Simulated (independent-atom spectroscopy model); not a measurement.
# X-ray fluorescence of CaCo₂P₂

Material: CaCo₂P₂, density 5.188 g/cm³ (from a DFT-relaxed cell). Simulated primary fluorescence of a thick homogeneous sample (Sherman equation, xraylib cascade cross sections); no secondary enhancement or detector response. Only a fixed set of main lines is modelled (Kα, Kβ; from Sc Lℓ, Lη, Lα, Lβ1-4,6,15, Lγ1-3; from Gd Mα and Mβ, which are rough), and Siegbahn partners within 80 eV are merged at their weighted mean. Lines under 1 keV or 0.3 % are left out.

Conditions: 40 keV photons, incidence 45°, take-off 45° from the surface.

| energy (keV) | assignment | relative intensity | depth (μm) |
| --- | --- | --- | --- |
| 3.690 | Ca Kα1,2 | 1.8 | 3.4 |
| 6.925 | Co Kα1,2 | 100.0 | 12 |
| 7.649 | Co Kβ1,3 | 17.6 | 15 |

The depth is the 1/e sampling depth of each line in this geometry.

No peak is listed for P: its lines are not excited, lie outside the range or fall under the cut.
